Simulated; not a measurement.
EuAl₂Ge₂

Method: PBE, scalar-relativistic; collinear spin; PAW, 420 eV, 8×8×4 k-mesh, Gaussian smearing of 0.05 eV. The datasets are the program's generated set soft_2.

```
Eu Al Ge
1.0
     4.25785    0.00000    0.00000
    -2.12892    3.68741    0.00000
     0.00000    0.00000    7.11765
Eu Al Ge
1 2 2
Direct
  0.00000 0.00000 0.00000
  0.33333 0.66667 0.63182
  0.66667 0.33333 0.36818
  0.33333 0.66667 0.26286
  0.66667 0.33333 0.73714
```

The chain of runs began from a measured cell (COD), expanded in volume.

Magnetic state: ferromagnetic, site spin moments Eu 6.71 μB.

Path: Γ–M–K–Γ–A–L–H–A | L–M | H–K, with Γ = (0.000, 0.000, 0.000), M = (0.500, 0.000, 0.000), K = (0.333, 0.333, 0.000), A = (0.000, 0.000, 0.500), L = (0.500, 0.000, 0.500), H = (0.333, 0.333, 0.500) in reciprocal vectors of the calculation's cell.

Levels between -6 and 6 eV from the Fermi level at the path's named points:
| point | spin | below E_F (eV) | above E_F (eV) |
| --- | --- | --- | --- |
| Γ | up | -5.19 -1.63 -1.63 -0.64 -0.60 -0.60 -0.47 -0.25 -0.25 -0.16 -0.06 | 0.63 0.63 1.02 1.14 1.73 1.73 1.79 2.33 2.33 2.86 2.86 5.17 5.25 |
| Γ | down | -5.04 -1.57 -1.57 -0.26 | 0.09 0.09 0.50 1.55 1.87 2.17 2.17 2.72 2.72 2.95 2.95 3.96 4.53 4.53 4.55 4.61 4.61 4.68 5.46 5.90 |
| M | up | -5.90 -4.73 -2.69 -2.46 -2.44 -1.59 -0.50 -0.28 -0.26 -0.26 -0.22 -0.22 -0.17 -0.14 | 2.06 2.51 3.37 4.24 4.31 4.56 4.87 4.93 |
| M | down | -5.85 -4.68 -2.51 -2.42 -2.25 -1.47 -0.28 | 2.39 2.45 3.85 3.87 3.91 4.32 4.33 4.42 4.44 4.50 5.10 5.20 5.51 5.57 5.67 |
| K | up | -5.35 -5.35 -4.43 -2.29 -2.29 -2.14 -0.28 -0.25 -0.25 -0.24 -0.23 -0.23 -0.18 | 1.86 2.69 2.69 3.19 3.24 3.24 5.71 5.71 5.85 5.85 5.91 |
| K | down | -5.33 -5.33 -4.33 -2.10 -2.10 -2.02 | 2.01 3.09 3.09 3.34 3.34 3.66 4.22 4.22 4.35 4.49 4.67 4.70 4.70 5.98 5.98 |
| A | up | -3.59 -2.51 -1.27 -1.27 -0.90 -0.90 -0.38 -0.24 -0.24 -0.20 -0.16 -0.08 -0.05 -0.05 | 1.45 1.45 1.66 3.44 3.90 3.90 4.11 4.11 5.02 5.02 5.45 5.69 |
| A | down | -3.51 -2.26 -1.17 -1.17 -0.75 -0.75 -0.02 | 1.40 1.83 1.83 3.61 3.61 4.11 4.26 4.27 4.27 4.36 4.48 4.48 4.55 5.08 5.08 5.56 5.56 5.67 |
| L | up | -5.68 -5.50 -2.72 -2.66 -1.16 -1.05 -0.33 -0.26 -0.23 -0.22 -0.22 -0.10 -0.06 | 0.04 0.67 1.84 1.92 2.60 4.29 4.57 5.94 |
| L | down | -5.61 -5.42 -2.68 -2.56 -0.95 -0.77 | 0.37 0.41 1.99 2.20 3.06 4.26 4.36 4.38 4.43 4.49 4.55 4.56 5.33 5.58 |
| H | up | -5.37 -5.37 -3.94 -3.11 -1.93 -1.93 -0.26 -0.26 -0.25 -0.24 -0.20 -0.20 -0.18 | 1.24 1.24 3.29 3.55 4.38 4.38 5.06 5.06 5.37 5.74 |
| H | down | -5.29 -5.29 -3.87 -2.94 -1.80 -1.80 | 1.52 1.52 3.51 3.60 3.97 3.97 4.40 4.40 4.48 4.52 4.83 5.05 5.05 5.57 5.63 5.63 |

(1) By these bands, is it a metal or an insulator, and if it has a gap, where are the band edges on this path?

Answer:

(1) A metal: bands cross the Fermi level.

Without a U the 4f levels of Eu lie too near the Fermi level, so their share of the states there, and what hangs on it, is overstated. Spin–orbit coupling, which matters for such heavy elements, is left out. The run wasn't fully tested for a lower electronic state. Site moments are of spin, integrated over atomic spheres.

The run behind this (5 atoms in its input, 3 SCF iterations) took 35 s of wall time on 4 threads of Arm Neoverse V2, with a peak memory of 0.98 GiB. Command: `dft run input.yaml --threads 4 --pin off --max-ram 7168MiB --backend cpu --events-out ev --progress --plain --runs-dir out`. The host was shared, so the time is rough. The program was a development build.
